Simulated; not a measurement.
Electric field gradients in SrPd3O4

The cell is a Materials Project structure (computed, not necessarily an observed phase), atoms as given.

Space group Pm-3n (No. 223); a = 5.8497 Å.

```
site  Wyckoff  site symmetry       x       y       z
  Sr       2a           m-3.  0.5000  0.5000  0.5000
  Pd       6c          -4m.2  0.7500  0.0000  0.5000
   O       8e            .32  0.7500  0.2500  0.2500
```

One atom of each set is listed.

Level of theory: DFT, PBE, plane waves and PAW (field gradients read without the response of the frozen cores, which leaves them typically 4 to 6 % off), scalar-relativistic, 420 eV cutoff, Γ-centred 6×6×6 k-points, Fermi–Dirac smearing 0.05 eV.

V_zz is the principal component of the electric field gradient with the largest magnitude, η = (V_xx − V_yy)/V_zz and C_Q = eQV_zz/h.

⁸⁷Sr: I = 9/2, Q = 305.0 mb; Pd-105: I = 5/2, Q = 660.0 mb; ¹⁷O: I = 5/2, Q = -25.58 mb. Nuclear quadrupole moments: year-2017 set (Pyykkö).

Question: What field gradients does the calculation give at each kind of site?

Answer: 

| site | atoms | first shell | V_zz (10²¹ V/m²) | η | C_Q (MHz) |
| --- | --- | --- | --- | --- | --- |
| Sr | 2 | 8 O at 2.53 Å | 0.00 | – | 0 |
| Pd | 6 | 4 O at 2.07 Å | -7.07 | 0.00 | -113 |
| O | 8 | 3 Pd at 2.07 Å; also 2 Sr at 2.53 Å | -14.49 | 0.00 | 8.96 |

An axis of threefold or higher order runs through Pd and O, so V_zz lies along it and η is zero. Sr sits on a cubic site, where every gradient vanishes.

With no gap above 0.1 eV, as in a metal, the gradients can converge slowly in k. Without spin–orbit coupling (the program notes it for Pd) the gradients can shift by some per cent, and by up to a factor of two, as the program warns. Semilocal functionals make gaps too small and can close them, so the real compound need not be a metal.

The run took 26 s of wall time (26 s of CPU time) and 0.68 GiB at its peak, on 1 thread of Intel Xeon Platinum 8375C CPU @ 2.90GHz (Ice Lake) (x86_64; 16 cores open to the job, memory cap 3.0 GiB, no GPU), a shared host with a load of 0.2 a core.
